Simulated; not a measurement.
## Structures of GeS: which is lowest?

Plane-wave DFT with scalar-relativistic PAW potentials, cutoff 420 eV, Γ-centred meshes chosen by cell and gap, Gaussian smearing with energies taken to zero width. Every cell was relaxed (cell and atoms) in a run of its own, within the symmetry of its start. Functional: PBEsol.

Relaxed structures (starts from databases or built by putting these elements on another compound's sites):
A. Pnma, 8 atoms in the computed cell, a = 10.298 Å, b = 3.663 Å, c = 4.149 Å; sites (symmetry × multiplicity) Ge .m. × 4, S .m. × 4; start: database
B. Cmcm, 4 atoms in the computed cell, a = 3.812 Å, b = 10.551 Å, c = 3.795 Å; sites (symmetry × multiplicity) Ge m2m × 4, S m2m × 4; start: database

Q: Rank them by energy. Could pressure change the order?

A:
```csv
structure,group,E − E(lowest) (meV/atom),V (Å³/atom),gap on mesh (eV)
A,Pnma,0.0,19.57,0.92
B,Cmcm,32,19.08,0.19
```

A is lowest, 32 meV/atom under B. The two lowest differ in volume by under 3 %, too little for a first-order estimate of what pressure does to that pair (other pairs aren't weighed here); with rigid cells even 3 % in favour of the higher one would need about 9 GPa. Other structures may lie lower than all of these, and vibrations aren't counted.

Cost: of two timed runs behind this (PBEsol cell relaxation; inputs of 4 to 8 atoms), the shorter took 39 s of wall time and the longer 74 s, on 2 threads of Arm Neoverse V1 or Intel Xeon Platinum 8259CL (Skylake/Cascade Lake). The hosts were shared, and the program was a development build.
